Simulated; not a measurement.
A 7-atom cell of Ta2O5 started from a crystallographic database, relaxed with r2SCAN: 6 runs, each a construction of maximally localised Wannier functions. Space group Pmmm (No. 47), orthorhombic; conventional cell a = 3.666 Å, b = 3.857 Å, c = 6.457 Å, 13.04 Å³ an atom. Ta has 6 O at 1.93–2.17 Å; Ta has 6 O at 1.83–2.07 Å; O has 3 Ta at 2.07–2.17 Å; O has 2 Ta at 1.93 Å; O has 2 Ta at 1.83 Å. Calculated for a static, non-magnetic cell.

```yaml
crystal:
  lattice:
    - [3.66555, 0.00000, 0.00000]
    - [0.00000, 3.85737, 0.00000]
    - [0.00000, 0.00000, 6.45660]
  atoms:
    - { symbol: Ta, position: [0.50000, 0.00000, 0.50000] }
    - { symbol: Ta, position: [0.00000, 0.00000, 0.00000] }
    - { symbol: O, position: [0.00000, 0.00000, 0.32034] }
    - { symbol: O, position: [0.00000, 0.00000, 0.67966] }
    - { symbol: O, position: [0.50000, 0.50000, 0.50000] }
    - { symbol: O, position: [0.50000, 0.00000, 0.00000] }
    - { symbol: O, position: [0.00000, 0.50000, 0.00000] }
```

Windows count from the top of the filled bands; a dash means that no such window was set (without an outer window there is no disentanglement). Rows marked drawn have settings drawn at random (some not listed).

| functional | SCF mesh | trial orbitals | functions | mesh | window (eV) | frozen (eV) | settings | Ω total (Å²) | Ω invariant (Å²) | largest spread (Å²) | least projectability | interpolation miss of the model's filled bands (eV, to the nearest computed level) |
| --- | --- | --- | --- | --- | --- | --- | --- | --- | --- | --- | --- | --- |
| PBE | 6×6×4 | O s, O p | 20 | 4×4×4 | – | – | chosen | 18.16 | 15.91 | 1.14 | 0.81 | 0.053 |
| PBE | 6×6×4 | O s, O p | 20 | 4×4×2 | – | – | chosen | 17.75 | 15.49 | 1.12 | 0.81 | 0.053 |
| PBE | 6×6×4 | O s, O p | 20 | 6×6×4 | – | – | chosen | 18.89 | 16.62 | 1.20 | 0.81 | 0.011 |
| PBE | 6×6×4 | O p | 15 | 4×4×4 | – | – | drawn | 17.78 | 17.47 | 1.30 | 0.81 | 0.054 |
| r2SCAN | 6×6×4 | O s, O p | 20 | 4×4×4 | – | – | chosen | 17.63 | 15.42 | 1.09 | 0.82 | 0.048 |
| r2SCAN | 6×6×4 | O p | 15 | 4×4×4 | – | – | chosen | 17.23 | 16.95 | 1.27 | 0.82 | 0.052 |

For O s, O p with PBE the spread goes 17.75 Å² (4×4×2), 18.16 Å² (4×4×4), 18.89 Å² (6×6×4).

No spin-orbit coupling is included; it can move band edges with weight on the heavy atoms by tenths of an eV.

Run times: 6 timed runs behind this (inputs of 7 atoms) took 4.5 to 11 s of wall time each (median 9.7 s), on 4 threads of Intel Xeon Platinum 8488C (Sapphire Rapids). Launch command: `dft run input.yaml --threads 4 --pin off --max-ram 5529MiB --backend cpu --events-out ev --progress --plain --runs-dir out`. The hosts were shared, and the program was a development build.
